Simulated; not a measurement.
**2 trial structures of VAg3O4**

2 cells of VAg3O4 were relaxed with r2SCAN. Spin-unpolarised throughout; all numbers are computed.

- published I-42m (8 atoms): the symmetry is I-42m (No. 121, tetragonal); a = 4.974 Å, c = 9.808 Å in the conventional setting, 15.17 Å³ an atom. V is surrounded by 4 O at 1.72 Å; Ag is surrounded by 4 O at 2.33 Å; Ag is surrounded by 4 O at 2.31 Å; O is surrounded by 1 V at 1.72 Å and 3 Ag at 2.31–2.33 Å.
- database C2/c (16 atoms): the symmetry is C2/c (No. 15, monoclinic); conventional cell a = 10.085 Å, b = 4.984 Å, c = 10.206 Å, β = 115.7°, 14.45 Å³ an atom. V has 4 O at 1.72–1.73 Å; Ag has 4 O at 2.16–2.53 Å; Ag has 4 O at 2.35–2.39 Å; O has 1 V at 1.73 Å and 3 Ag at 2.16–2.46 Å; O has 1 V at 1.72 Å and 3 Ag at 2.18–2.53 Å.

Energies are counted from the lowest cell, each relaxed with the functional named (k spacing about 0.3 1/Å); gaps are on the r2SCAN cells (d direct, i indirect).
```csv
structure,space group,volume (Å³/atom),"E, r2SCAN (meV/atom)","E, PBE (meV/atom)","gap, PBE (eV)","gap, r2SCAN (eV)","gap, HSE06 (eV)","gap, PBE0 (eV)"
published I-42m (8 atoms),I-42m,15.17,37,37,0.53 i (S₀–Γ (0.30) → Γ),0.86 i (S₀–Γ (0.27) → Γ),2.02 i (S₀–Γ (0.27) → Γ),2.75 i (S₀–Γ (0.27) → Γ)
database C2/c (16 atoms),C2/c,14.45,0,0,0.89 i (Γ–C (0.90) → Γ–C (0.30)),1.16 i (Γ–C (0.90) → Γ–C (0.26)),2.05 i (Γ–C (0.90) → Γ),2.78 i (Γ–C (0.90) → Γ)
```

Among these cells the lowest with r2SCAN is database C2/c (16 atoms), 37 meV an atom below the next, published I-42m (8 atoms). Other structures, not computed here, could lie lower. PBE agrees on the lowest cell.

Against database C2/c (16 atoms) (HSE06 gap 2.05 eV): published I-42m (8 atoms) -0.03 eV at +5.0 % volume.

Spin-orbit coupling is left out.

Where an edge lies off the special points, it is a point of the mesh or the k point where a search put PBE's edge or least direct gap, reused for the other functionals, whose own edges may lie a little apart.

The meshes of the hybrids are coarse, so their gaps aren't converged to the digits shown.

Cost: 12 timed runs behind this (inputs of 8 to 16 atoms) took 15 s to 3.7 min of wall time each (median 53 s), on 2 threads of AMD EPYC 7R13 (Zen 3), plus one NVIDIA H100 GPU for 8 of the runs. Of these: PBE band structure (2 runs), 15 to 25 s each on 2 threads, plus one NVIDIA H100 GPU for one of the runs; HSE06 single point (2 runs), 57 s to 3.7 min each on one NVIDIA H100 GPU, with 2 threads. Each time covers all that its run computed. The hosts were shared with other jobs. The program was a development build.
